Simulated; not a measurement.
## What a change of settings does to a run on TlPd₃

The cell is the one relaxed in the Materials Project (mp-571030), not relaxed further here; entries there can be hypothetical.

First run: DFT, LDA, all-electron PAW with datasets made for the crystal, scalar-relativistic.

Command: `dft run input.yaml --threads 1 --pin off --max-ram 4096MiB --backend cpu --events-out ev --progress --plain --runs-dir out` The run took 82 s on 1 thread of Arm Neoverse V1 (shared host), peak memory 1.1 GiB.

```yaml
crystal:
  lattice:
    - [-2.0903608308, 2.0903608308, 3.7961551193]
    - [2.0903608308, -2.0903608308, 3.7961551193]
    - [2.0903608308, 2.0903608308, -3.7961551193]
  atoms:
    - { symbol: Tl, position: [0.0, 0.0, 0.0] }
    - { symbol: Pd, position: [0.5, 0.5, 0.0] }
    - { symbol: Pd, position: [0.75, 0.25, 0.5] }
    - { symbol: Pd, position: [0.25, 0.75, 0.5] }
kpoints:
  mp_grid: { grid: [12, 12, 12] }
  band_path:
    path:
      - [0.0, 0.0, 0.0]
      - [0.0, 0.0, 0.5]
      - [0.25, 0.25, 0.25]
      - [0.0, 0.5, 0.0]
      - [0.0, 0.0, 0.0]
      - [0.5, 0.5, -0.5]
      - [0.3258044369, 0.6741955631, -0.3258044369]
      - [-0.3258044369, 0.3258044369, 0.3258044369]
      - [0.0, 0.0, 0.0]
    npoints: 8
scf:
  occupations: { method: fermi_dirac, width: 0.03 }
hamiltonian:
  xc: lda
  pseudopotentials: { kind: all_electron, datasets: crystal }
output:
  forces: true
  stress: true
  eigenvalues: true
  efg: { contact_densities: true }
```

Result: converged; pressure -9.29 GPa; 11 SCF iterations.

Spin polarisation is left out, and whether a magnetic state lies lower isn't shown here.

No spin–orbit coupling, which matters for the heavy atoms here.

The input is then changed:

```diff
@@ -24,7 +24,7 @@
     npoints: 8
 scf:
-  occupations: { method: fermi_dirac, width: 0.03 }
+  occupations: { method: cold, width: 0.025 }
 hamiltonian:
-  xc: lda
+  xc: rpbe
   pseudopotentials: { kind: all_electron, datasets: crystal }
 output:
```

**Question.** Predict the outcome of the changed run.

**Answer.** It converged; pressure 7.56 GPa; 10 SCF iterations.
